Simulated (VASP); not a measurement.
The system is In2Au.

```
Au In
1.0
     0.00000    3.25100    3.25100
     3.25100    0.00000    3.25100
     3.25100    3.25100    0.00000
Au In
1 2
Direct
  0.00000 0.00000 0.00000
  0.75000 0.75000 0.75000
  0.25000 0.25000 0.25000
```

| Property | Result |
| --- | --- |
| Program | VASP 6.6.1 |
| Task | relaxation of cell and atoms |
| Functional | PBEsol |
| Potentials or basis | VASP PAW PBE potentials, release 64 (Au, In_d) |
| Cutoff | 600 eV |
| k mesh | 7 × 7 × 7 |
| Occupations | fermi-dirac, width 0.05 eV |
| Spin | no spin polarisation |

At the start: pressure 1.4 GPa; volume 22.91 Å³/atom.

Where does the relaxation end?

Over 3 steps the energy falls by 2.5 meV/atom and the volume is 23.45 Å³/atom (+2.4 %); space group Fm-3m (No. 225, to 0.05 Å).

Step by step:
| step | energy change (eV) | largest force (eV/Å) | pressure (GPa) | volume (Å³) |
| --- | --- | --- | --- | --- |
| 1 | 0.0000 | 0.0000 | 1.43 | 68.72 |
| 2 | -0.0070 | 0.0000 | -0.42 | 70.77 |
| 3 | -0.0075 | 0.0000 | -0.02 | 70.35 |

Final structure:
```yaml
crystal:
  lattice:
    - [0.00000, 3.27650, 3.27650]
    - [3.27650, 0.00000, 3.27650]
    - [3.27650, 3.27650, 0.00000]
  atoms:
    - { symbol: Au, position: [0.00000, 0.00000, 0.00000] }
    - { symbol: In, position: [0.75000, 0.75000, 0.75000] }
    - { symbol: In, position: [0.25000, 0.25000, 0.25000] }
```

Caveat: the PAW data sets were made with another functional, which shifts forces and pressure a little.

The PBEsol cell relaxation behind this (3 atoms in its input) took 75 s (wall time) on one MPI rank of AMD EPYC 9R45 (Zen 5). The command was `mpirun -np 1 vasp_std > vasp.out`. The host was shared with other jobs.
